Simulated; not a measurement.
# InAs (P6_3mc): settings compared

Aim: see how the results for InAs move with the level of theory and the settings. Levels: PBE, PBEsol+D4, rPW86-PBE+rVV10. Tasks: relaxation of cell and atoms, single point.

All numbers are computed with an electronic-structure code; they aren't measurements. Logs are shortened: lines on timing, memory, paths and dates and some standing lists are left out, and cuts for length are marked.

### Step 1. The structure

The structure is hexagonal, space group P6_3mc (No. 186). The conventional cell has a = 4.311 Å, b = 4.311 Å, c = 7.089 Å, α = 90.00°, β = 90.00°, γ = 120.00°. In (site symmetry 3m) is surrounded by 4 As at 2.64 to 2.65 Å. Around As (site symmetry 3m) lie 4 In at 2.64 to 2.65 Å.

Measurements of this composition are mostly on another form, of space group No. 216.

### Step 2. Relaxation of cell and atoms, PBE

Input file input.yaml:

```yaml
crystal:
  lattice:
    - [4.3113997005, 0.0, 0.0]
    - [-2.1556998503, 3.7337816665, 0.0]
    - [0.0, 0.0, 7.08878558]
  atoms:
    - { symbol: In, position: [0.3333333333, 0.6666666667, 0.00058814] }
    - { symbol: In, position: [0.6666666667, 0.3333333333, 0.50058814] }
    - { symbol: As, position: [0.3333333333, 0.6666666667, 0.37491186] }
    - { symbol: As, position: [0.6666666667, 0.3333333333, 0.87491186] }
hamiltonian:
  xc: pbe
  pseudopotentials: { kind: paw }
kpoints:
  mp_grid: { grid: [7, 7, 4] }
scf:
  occupations: { method: fermi_dirac, width: 0.05 }
output:
  forces: true
  stress: true
  write_density: true
  write_potential: true
  elf: true
  volumetric_format: npy
relax:
  f_tol: 0.01
  max_steps: 40
  cell: { stress_tol: 0.05 }
```

Potentials or basis: built-in PAW.

Started as:

```sh
$ dft run input.yaml --threads 2 --pin off --max-ram 5120MiB --backend cpu --events-out ev --progress --plain --runs-dir out
```

Output:

```text
Warning: RAYON_NUM_THREADS=2 ignored (pool sized by the plan → 2); use --threads N
Engine: dft, aarch64-unknown-linux-gnu
Pseudopotentials: kind: paw
Pseudopotential: In, paw, valence charge 13, recommended cutoff 420 eV (normal), In.paw
Pseudopotential: As, paw, valence charge 15, recommended cutoff 420 eV (normal), As.paw
Functional definition: PBE
  parameter kappa = 0.804
  parameter beta = 0.06672455060314922
  exchange = pbe_x(kappa = kappa, mu = beta*pi^2/3)
  correlation = pbe_c(beta = beta)
Crystal: 4 atoms, lattice volume = 114.114 Å³
Basis set: ecut = 420 eV, 2237 PW (Γ), exchange–correlation on 60×60×96 points (8 copies of the dense FFT grid, shifted against one another)
Bands: 34, of which v1, the nominal top of the filled ones, is band 28 counted from 1 (27 counted from 0)
Symmetry: 12 space group operations
Space group: P63mc (ITA 186), of the structure as read, at distance tolerance 4.9e-5 Å
k-points: 24 of 196 (time reversal used)
Non-local potential: In, projectors of the file, l = 0: 2, l = 1: 2, l = 2: 2, l = 3: 2
Non-local potential: As, projectors of the file, l = 0: 2, l = 1: 2, l = 2: 3, l = 3: 1
PAW form: soft (Blöchl's): semilocal exchange-correlation on the pseudo side does not see the compensation charge
PAW one-centre angular grid: In, 590 points (default); XC on 64 Gauss nodes
PAW one-centre angular grid: As, 590 points (default); XC on 64 Gauss nodes
Initial density: superposition of atomic densities (neutral atoms: chi_scale 0, normalization atom), corrected by the library's trained network
Initial wavefunctions: pseudopotential atomic-orbital guess
Functional: x = pbe(κ = 0.804, μ = 0.2195149727645171), c = pbe(β = 0.06672455060314922)
SCF iter   1: F=—  HF=-20908.878394 eV  |F-HF|=—  |Δ(HF+E_count)|=         —  Δρ=2.15e-3  dr2=1.14e-2  ethr=1.77e-3  ⟨swp⟩=6.3  Hψ=3276  notcnv=0
preconditioner: auto → Resta (q_TF=auto, 2.423 Å⁻¹)  ε∞=3.3  [insulator: Δε(μ)=0.643 eV  Ē_g=13.887 eV  σ=0.050 eV  W_gap=0.61  n_scr=22 (ndim 8)  ℏωp=20.9 eV  f_vac=0.106  D(μ)=0.14/eV (n_scr^D=0)  ε∞_Penn≈3.3]
SCF iter   2: F=—  HF=-20908.872886 eV  |F-HF|=—  |Δ(HF+E_count)|=   5.51e-3  Δρ=1.03e-3  dr2=1.89e-3  ethr=2.03e-5  ⟨swp⟩=2.0  Hψ=1482  notcnv=0  defer=1
SCF iter   3: F=—  HF=-20908.872550 eV  |F-HF|=—  |Δ(HF+E_count)|=   3.36e-4  Δρ=3.08e-4  dr2=2.09e-4  ethr=3.37e-6  ⟨swp⟩=2.2  Hψ=1152  notcnv=0  defer=1
SCF iter   4: F=—  HF=-20908.872599 eV  |F-HF|=—  |Δ(HF+E_count)|=   4.88e-5  Δρ=1.53e-4  dr2=3.75e-5  ethr=3.73e-7  ⟨swp⟩=2.0  Hψ=934  notcnv=0  defer=1
SCF iter   5: F=—  HF=-20908.872635 eV  |F-HF|=—  |Δ(HF+E_count)|=   3.65e-5  Δρ=4.39e-5  dr2=3.57e-6  ethr=6.69e-8  ⟨swp⟩=2.0  Hψ=1461  notcnv=0  defer=1
SCF iter   6: F=—  HF=-20908.872637 eV  |F-HF|=—  |Δ(HF+E_count)|=   2.29e-6  Δρ=2.50e-5  dr2=5.54e-7  ethr=6.37e-9  ⟨swp⟩=2.0  Hψ=1461  notcnv=0  defer=1
SCF iter   7: F=-20908.872638 eV  HF=-20908.872638 eV  |F-HF|=2.21e-8  |Δ(HF+E_count)|=   5.81e-7  Δρ=5.71e-6  dr2=3.38e-8  ethr=1.79e-10  ⟨swp⟩=8.9  Hψ=5568  notcnv=0
SCF 1 converged in 7 iterations: F = -20908.872638 eV  dr2 = 3.38e-8
relax step   1: F+E_penalty+E_count = -20908.87263793 eV  Δ(F+E_penalty+E_count) = +0.000e0 eV  max|allowed force component| = 8.604e-3 eV/Å  Δτ_max = 0.0000 Å  P = +1.960 GPa  Ω = 114.114 Å³  (7 SCF iters, dr2 threshold 1.00e-7 eV, accepted)
Crystal: 4 atoms, lattice volume = 120.380 Å³
Basis set: ecut = 420 eV, 2335 PW (Γ), exchange–correlation on 60×60×96 points (8 copies of the dense FFT grid, shifted against one another)
Initial density: handed on by an earlier stage of this run
Initial wavefunctions: those handed on with the density
iter 1 solved again at ethr=8.77e-6 eV; its pass at ethr=3.10e-3 eV (dr2=4.91e-3 eV) is discarded
[... 25 lines left out ...]
preconditioner: auto → Resta (q_TF=auto, 2.408 Å⁻¹)  ε∞=3.2  [insulator: Δε(μ)=0.604 eV  Ē_g=13.729 eV  σ=0.050 eV  W_gap=0.62  n_scr=22 (ndim 8)  ℏωp=20.5 eV  f_vac=0.109  D(μ)=0.14/eV (n_scr^D=0)  ε∞_Penn≈3.2]
SCF iter   2: F=—  HF=-20908.897252 eV  |F-HF|=—  |Δ(HF+E_count)|=   1.22e-5  Δρ=3.02e-5  dr2=1.29e-6  ethr=7.08e-9  ⟨swp⟩=1.0  Hψ=816  notcnv=0
SCF iter   3: F=—  HF=-20908.897252 eV  |F-HF|=—  |Δ(HF+E_count)|=   2.81e-7  Δρ=6.11e-6  dr2=8.31e-8  ethr=2.31e-9  ⟨swp⟩=2.9  Hψ=1280  notcnv=0
SCF iter   4: F=—  HF=-20908.897252 eV  |F-HF|=—  |Δ(HF+E_count)|=   8.06e-8  Δρ=2.75e-6  dr2=1.48e-8  ethr=1.48e-10  ⟨swp⟩=2.0  Hψ=1489  notcnv=0
SCF iter   5: F=-20908.897252 eV  HF=-20908.897252 eV  |F-HF|=4.17e-9  |Δ(HF+E_count)|=   2.17e-8  Δρ=1.07e-6  dr2=1.93e-9  ethr=1.42e-11  ⟨swp⟩=7.0  Hψ=4441  notcnv=0
SCF 4 converged in 5 iterations: F = -20908.897252 eV  dr2 = 1.93e-9
relax step   4: F+E_penalty+E_count = -20908.89725225 eV  Δ(F+E_penalty+E_count) = -4.749e-5 eV  max|allowed force component| = 2.908e-3 eV/Å  Δτ_max = 0.0006 Å  P = -0.002 GPa  Ω = 118.435 Å³  energy of the carried Pulay correction = -8.685e-4 eV  (5 SCF iters, dr2 threshold 7.97e-9 eV, accepted)
Initial wavefunctions: pseudopotential atomic-orbital guess (no wavefunctions were taken with the density)
iter 1 solved again at ethr=4.45e-7 eV; its pass at ethr=3.10e-3 eV (dr2=2.49e-4 eV) is discarded
SCF iter   1: F=—  HF=-20908.898100 eV  |F-HF|=—  |Δ(HF+E_count)|=         —  Δρ=5.62e-5  dr2=6.67e-7  ethr=4.45e-7  ⟨swp⟩=2.8  Hψ=5020  notcnv=0
preconditioner: auto → Resta (q_TF=auto, 2.408 Å⁻¹)  ε∞=3.2  [insulator: Δε(μ)=0.604 eV  Ē_g=13.729 eV  σ=0.050 eV  W_gap=0.62  n_scr=22 (ndim 8)  ℏωp=20.5 eV  f_vac=0.110  D(μ)=0.14/eV (n_scr^D=0)  ε∞_Penn≈3.2]
SCF iter   2: F=—  HF=-20908.898096 eV  |F-HF|=—  |Δ(HF+E_count)|=   4.21e-6  Δρ=2.63e-5  dr2=1.47e-7  ethr=1.19e-9  ⟨swp⟩=2.0  Hψ=1479  notcnv=0
SCF iter   3: F=—  HF=-20908.898099 eV  |F-HF|=—  |Δ(HF+E_count)|=   3.27e-6  Δρ=7.86e-6  dr2=1.70e-8  ethr=2.63e-10  ⟨swp⟩=2.5  Hψ=1119  notcnv=0
SCF iter   4: F=—  HF=-20908.898100 eV  |F-HF|=—  |Δ(HF+E_count)|=   2.52e-7  Δρ=6.33e-7  dr2=5.76e-10  ethr=3.03e-11  ⟨swp⟩=2.0  Hψ=1489  notcnv=0
SCF iter   5: F=—  HF=-20908.898100 eV  |F-HF|=—  |Δ(HF+E_count)|=  6.22e-10  Δρ=2.71e-7  dr2=5.68e-11  ethr=1.03e-12  ⟨swp⟩=2.0  Hψ=1489  notcnv=0
SCF iter   6: F=-20908.898100 eV  HF=-20908.898100 eV  |F-HF|=1.46e-11  |Δ(HF+E_count)|=  7.46e-10  Δρ=6.20e-8  dr2=5.55e-12  ethr=1.00e-12  ⟨swp⟩=6.0  Hψ=3492  notcnv=0
SCF 5 converged in 6 iterations: F = -20908.898100 eV  dr2 = 5.55e-12
relax step   5: F+E_penalty+E_count = -20908.89809952 eV  Δ(F+E_penalty+E_count) = -8.473e-4 eV  max|allowed force component| = 2.892e-3 eV/Å  Δτ_max = 0.0000 Å  P = -0.003 GPa  Ω = 118.435 Å³  stress off target by 6.01e-3 GPa  SCF on the basis re-selected at this cell (its energy is not comparable with the rows above)  (6 SCF iters)
basis re-selected at this cell: Δ(F+E_penalty+E_count) = -8.473e-4 eV, ΔP = -0.001 GPa vs the last step (what re-selecting the basis moved, of the pressure what is left beyond the Pulay correction that the steps carried, after the strain that the cell walked since its last selection, with what the two solves' SCF thresholds leave and, on support functions, any second-order correction that the steps lacked; it is no measure of the basis error at this ecutwfc). This SCF's stress stands 6.01e-3 GPa from its target on what of the cell is left free (relax.cell.stress_tol is 5.00e-2 GPa) and its largest allowed force component is 2.89e-3 eV/Å (relax.f_tol is 1.00e-2 eV/Å): within both
SCF converged after 6 iterations
Free energy (F): -20908.898100 eV
Harris-Foulkes:  -20908.898100 eV  (|F-HF|=1.46e-11)
Internal energy: -20908.896839 eV  (E = F + TS)
E sigma→0 (E₀):  -20908.897469 eV
Entropy (-TS):   -0.001261 eV (-0.315 meV/atom)
Fermi energy:    7.035174 eV
--- Per-component energies (eV) ---
  E_band       = -665.947936
  E_kinetic    = 690.663347
  E_local      = -6747.339546  (includes V_loc(G=0)·N_el)
  E_nonlocal   = -606.691528
  E_hartree    = 3248.646848
  E_xc         = -587.691768
  E_vxc        = -355.360522  (∫ρ·V_xc dr)
  E_paw        = -11981.360675  (= ΣΔE_a)
  E_vpaw       = -144.513455  (= ΣTr[D̂ρ^β])
  E_aug_tail   = 0.000069  (compensation charges beyond the density's cutoff)
  E_ewald      = -4925.123585
  E_smearing   = -0.001261  (= −TS)
  E_closure    = -0.000000  (closes the sum)
  Σ components = -20908.898100   (vs F -20908.898100, Δ=0.00e0)
--- Forces (eV/Å), atoms counted from 1 ---
  atom   1  In    -0.00000000    -0.00000000    -0.00289247
  atom   2  In     0.00000000     0.00000000    -0.00289247
  atom   3  As     0.00000000    -0.00000000     0.00289239
  atom   4  As    -0.00000000     0.00000000     0.00289239
  max |Σ_I F_I| component: 1.51e-7 eV/Å
--- Stress (GPa, compression-positive) ---
       -0.000844      -0.000000      -0.000000
       -0.000000      -0.000844      -0.000000
       -0.000000      -0.000000      -0.006013
  P = ⅓ Tr σ = -0.0026 GPa (-0.026 kbar)
--- Band table (eV; the first three rows and the last of 24) ---
  k-point 0: bands = ["-27.9297", "-27.9296", "-27.9277", "-27.9277", "-27.9276", "-27.9276", "-27.9219", "-27.9219", "-27.9217", "-27.9217", "-7.3981", "-7.3047", "-7.3011", "-7.3011", "-7.2854", "-7.2854", "-7.2147", "-7.2147", "-7.1968", "-7.1968", "-4.4840", "-3.2173", "1.5309", "6.0572", "6.0572", "6.4774", "6.9174", "7.0101", "7.0101", "7.6137", "10.7410", "10.7410", "11.0277", "12.2219"]
  k-point 1: bands = ["-27.9297", "-27.9296", "-27.9277", "-27.9277", "-27.9276", "-27.9276", "-27.9219", "-27.9219", "-27.9218", "-27.9218", "-7.3849", "-7.3189", "-7.2993", "-7.2993", "-7.2881", "-7.2881", "-7.2117", "-7.2117", "-7.1990", "-7.1990", "-4.3431", "-3.4700", "2.0629", "4.9891", "6.1742", "6.1742", "6.8411", "6.8411", "7.7654", "8.0238", "10.8946", "10.9126", "10.9126", "11.9208"]
  k-point 2: bands = ["-27.9296", "-27.9296", "-27.9276", "-27.9276", "-27.9276", "-27.9276", "-27.9218", "-27.9218", "-27.9218", "-27.9218", "-7.3524", "-7.3524", "-7.2941", "-7.2941", "-7.2941", "-7.2941", "-7.2050", "-7.2050", "-7.2050", "-7.2050", "-3.9570", "-3.9570", "3.3574", "3.3574", "6.4827", "6.4827", "6.4827", "6.4827", "8.1261", "8.1261", "11.3610", "11.3610", "11.3610", "11.3610"]
  k-point 23: bands = ["-27.9295", "-27.9295", "-27.9277", "-27.9277", "-27.9276", "-27.9276", "-27.9218", "-27.9218", "-27.9217", "-27.9217", "-7.4191", "-7.4191", "-7.2667", "-7.2667", "-7.2625", "-7.2625", "-7.2117", "-7.2117", "-7.2038", "-7.2038", "-2.8925", "-2.8925", "1.5656", "1.5656", "4.2273", "4.2273", "5.6092", "5.6092", "9.0800", "9.0800", "11.5660", "11.5660", "12.1647", "12.1647"]
--- Relaxed structure (4 steps of the walk, 4 accepted, 1 SCFs on fresh bases) ---
  F+E_penalty+E_count = -20908.89809952 eV   max|allowed force component| = 2.892e-3 eV/Å   (the final SCF, on the basis selected at the relaxed cell)
  cell:  # Å, volume = 118.4346 Å³
    - [4.3663318320997195, 2.923529218410671e-11, 9.130148025002662e-34]
    - [-2.1831659160751786, 3.7813542879363897, -4.07089025443169e-34]
    - [1.5011751672058016e-33, 9.38234479503626e-35, 7.173226955163596]
  atoms:
    - { symbol: In, position: [0.3333333333333333, 0.6666666666666665, 0.0005549662862795931] }
    - { symbol: In, position: [0.6666666666666667, 0.33333333333333326, 0.5005549662862796] }
    - { symbol: As, position: [0.3333333333333333, 0.6666666666666665, 0.3749450337137205] }
    - { symbol: As, position: [0.6666666666666667, 0.33333333333333326, 0.8749450337137205] }
```

Wall time 22 s (2 threads of Arm Neoverse V1, shared host); peak memory 0.41 GiB.

What came out:

```yaml
Free_energy: -20908.8981 eV
Relaxed_volume: 29.61 Å³/atom
Relaxed_cell: a = 4.366 Å, b = 4.366 Å, c = 7.173 Å, α = 90.00°, β = 90.00°, γ = 120.00°
Space_group_after_relaxing_to_0.05_Å: P6_3mc (No. 186)
Energy_gained_by_relaxing: 6.4 meV/atom
Ionic_steps: 5
Pressure_after_relaxing: 0.0 GPa
Band_gap_on_the_k_mesh: none (metal or under the smearing width)
```

Forces in eV/Å, atoms in the order of the input:
```
In   0.000  0.000 -0.003
In   0.000  0.000 -0.003
As   0.000  0.000  0.003
As   0.000  0.000  0.003
```

Step by step:
| step | energy change (eV) | largest force (eV/Å) | volume (Å³) |
| --- | --- | --- | --- |
| 1 | 0.0000 | 0.0086 | 114.11 |
| 2 | -0.0196 | 0.0034 | 120.38 |
| 3 | -0.0246 | 0.0016 | 118.57 |
| 4 | -0.0246 | 0.0029 | 118.43 |
| 5 | -0.0255 | 0.0029 | 118.43 |

Final structure:
```
In As
1.0
     4.36633    0.00000    0.00000
    -2.18317    3.78135    0.00000
     0.00000    0.00000    7.17323
In As
2 2
Cartesian
  0.0000 2.5209 0.0040
  2.1832 1.2605 3.5906
  0.0000 2.5209 2.6896
  2.1832 1.2605 6.2762
```

Levels at points of the mesh, in eV from the Fermi level:
```
            k point  band 24  band 25  band 26  band 27  band 28  band 29  band 30  band 31  band 32  band 33
 (0.00, 0.00, 0.00)    -0.98    -0.98    -0.56    -0.12    -0.03    -0.03     0.58     3.71     3.71     3.99
(0.00, 0.00, -0.50)    -3.68    -0.55    -0.55    -0.55    -0.55     1.09     1.09     4.33     4.33     4.33
```

Caveat: the plane-wave basis is chosen anew once the cell has moved, so the energies of steps on either side of that aren't comparable; this crystal is a semiconductor, whose small gap the functional closes, so the metal is an error of the method.

### Step 3. Relaxation of cell and atoms, PBEsol+D4

input.yaml, as its differences from that of step 2:

```diff
@@ -11,4 +11,5 @@
 hamiltonian:
-  xc: pbe
+  xc: pbesol
   pseudopotentials: { kind: paw }
+  dispersion: d4
 kpoints:
@@ -20,6 +21,2 @@
   stress: true
-  write_density: true
-  write_potential: true
-  elf: true
-  volumetric_format: npy
 relax:
```

Potentials or basis: built-in PAW.

Started as:

```sh
$ dft run input.yaml --threads 2 --pin off --max-ram 5120MiB --backend cpu --events-out ev --progress --plain --runs-dir out
```

Run time: 18 s. Hardware: 2 threads of Arm Neoverse V1, shared host; peak memory 0.39 GiB.

The run converged. Its results:

- Free energy: -20678.4210 eV
- Relaxed volume: 27.66 Å³/atom
- Relaxed cell: a = 4.268 Å, b = 4.268 Å, c = 7.013 Å, α = 90.00°, β = 90.00°, γ = 120.00°
- Space group after relaxing (to 0.05 Å): P6_3mc (No. 186)
- Energy gained by relaxing: 4.7 meV/atom
- Ionic steps: 5
- Pressure after relaxing: 0.0 GPa

Step by step:
```csv
step,energy change (eV),largest force (eV/Å),volume (Å³)
1,0.0000,0.0020,114.11
2,-0.0146,0.0013,108.89
3,-0.0195,0.0001,110.74
4,-0.0195,0.0002,110.64
5,-0.0189,0.0002,110.64
```

Final structure:
```
CELL_PARAMETERS angstrom
4.26807 0.00000 0.00000
-2.13404 3.69626 0.00000
0.00000 0.00000 7.01325
ATOMIC_POSITIONS crystal
In 0.33333 0.66667 0.00062
In 0.66667 0.33333 0.50062
As 0.33333 0.66667 0.37488
As 0.66667 0.33333 0.87488
```

Caveat: the plane-wave basis is chosen anew once the cell has moved, so the energies of steps on either side of that aren't comparable; the PAW data sets come from PBE, with cores solved anew for the run's functional, which leaves a small shift of forces and pressure.

### Step 4. Relaxation of cell and atoms, rPW86-PBE+rVV10

input.yaml, as its differences from that of step 3:

```diff
@@ -11,5 +11,5 @@
 hamiltonian:
-  xc: pbesol
+  xc: { exchange: rpw86, correlation: pbe }
   pseudopotentials: { kind: paw }
-  dispersion: d4
+  dispersion: rvv10
 kpoints:
```

Started as:

```sh
$ dft run input.yaml --threads 2 --pin off --max-ram 5120MiB --backend cpu --events-out ev --progress --plain --runs-dir out
```

Wall time 25 s (2 threads of Arm Neoverse V1, shared host); peak memory 0.45 GiB.

It converged, with:

| Property | Result |
| --- | --- |
| Free energy | -21054.4419 eV |
| Relaxed volume | 30.04 Å³/atom |
| Relaxed cell | a = 4.384 Å, b = 4.384 Å, c = 7.219 Å, α = 90.00°, β = 90.00°, γ = 120.00° |
| Space group after relaxing (to 0.05 Å) | P6_3mc (No. 186) |
| Energy gained by relaxing | 12.4 meV/atom |
| Ionic steps | 5 |
| Pressure after relaxing | 0.0 GPa |

Step by step:
```
step  energy change (eV)  largest force (eV/Å)  volume (Å³)
   1              0.0000                0.0230       114.11
   2             -0.0376                0.0175       123.04
   3             -0.0482                0.0038       120.42
   4             -0.0483                0.0000       120.15
   5             -0.0497                0.0000       120.15
```

Final structure:
```cif
data_structure
_symmetry_space_group_name_H-M 'P 1'
_symmetry_Int_Tables_number 1
_cell_length_a 4.3839
_cell_length_b 4.3839
_cell_length_c 7.2190
_cell_angle_alpha 90.000
_cell_angle_beta 90.000
_cell_angle_gamma 120.000
_cell_volume 120.15
loop_
_atom_site_label
_atom_site_type_symbol
_atom_site_fract_x
_atom_site_fract_y
_atom_site_fract_z
_atom_site_occupancy
In1 In 0.33333 0.66667 0.00082 1
In2 In 0.66667 0.33333 0.50082 1
As1 As 0.33333 0.66667 0.37468 1
As2 As 0.66667 0.33333 0.87468 1
```

Caveat: the plane-wave basis is chosen anew once the cell has moved, so the energies of steps on either side of that aren't comparable; the PAW data sets come from PBE, with cores solved anew for the run's functional, which leaves a small shift of forces and pressure.

### Step 5. Single point, PBE

input.yaml, as its differences from that of step 4:

```diff
@@ -11,7 +11,6 @@
 hamiltonian:
-  xc: { exchange: rpw86, correlation: pbe }
+  xc: pbe
   pseudopotentials: { kind: paw }
-  dispersion: rvv10
 kpoints:
-  mp_grid: { grid: [7, 7, 4] }
+  mp_grid: { grid: [13, 13, 7] }
 scf:
@@ -21,5 +20,2 @@
   stress: true
-relax:
-  f_tol: 0.01
-  max_steps: 40
-  cell: { stress_tol: 0.05 }
+  eigenvalues: true
```

Started as:

```sh
$ dft run input.yaml --threads 2 --pin off --max-ram 5120MiB --backend cpu --events-out ev --progress --plain --runs-dir out
```

It took 14 s on 2 threads of Arm Neoverse V1, shared host; peak memory 0.51 GiB.

It converged, with:

```yaml
Free_energy: -20908.8797 eV
Pressure: 1.9 GPa
Band_gap_on_the_k_mesh: none (metal or under the smearing width)
```

Levels at points of the mesh, in eV from the Fermi level:
| k point | band 24 | band 25 | band 26 | band 27 | band 28 | band 29 | band 30 | band 31 | band 32 | band 33 |
| --- | --- | --- | --- | --- | --- | --- | --- | --- | --- | --- |
| (0.00, 0.00, 0.00) | -1.09 | -1.09 | -0.44 | -0.18 | -0.09 | -0.09 | 0.59 | 3.66 | 3.66 | 3.95 |

Caveat: this crystal is a semiconductor, whose small gap the functional closes, so the metal is an error of the method.

### Step 6. Summary

| task | level | cell | k mesh | gap on the mesh (eV) | pressure (GPa) | relaxed volume (Å³/atom) |
| --- | --- | --- | --- | --- | --- | --- |
| relaxation of cell and atoms | PBE | relaxed | 7 × 7 × 4 | none | 0.0 | 29.61 |
| relaxation of cell and atoms | PBEsol+D4 | relaxed | 7 × 7 × 4 | - | 0.0 | 27.66 |
| relaxation of cell and atoms | rPW86-PBE+rVV10 | relaxed | 7 × 7 × 4 | - | 0.0 | 30.04 |
| single point | PBE | as given | 13 × 13 × 7 | none | 1.9 | - |

Alike in all rows: potentials or basis built-in PAW; no spin polarisation; cutoff (eV) 420; smearing fermi-dirac 0.05 eV.

Caveats: the plane-wave basis is chosen anew once the cell has moved, so the energies of steps on either side of that aren't comparable (some runs); this crystal is a semiconductor, whose small gap the functional closes, so the metal is an error of the method (some runs); the PAW data sets come from PBE, with cores solved anew for the run's functional, which leaves a small shift of forces and pressure (some runs).

Total energies depend on the potentials used, so only differences within one code and one set of settings carry meaning.
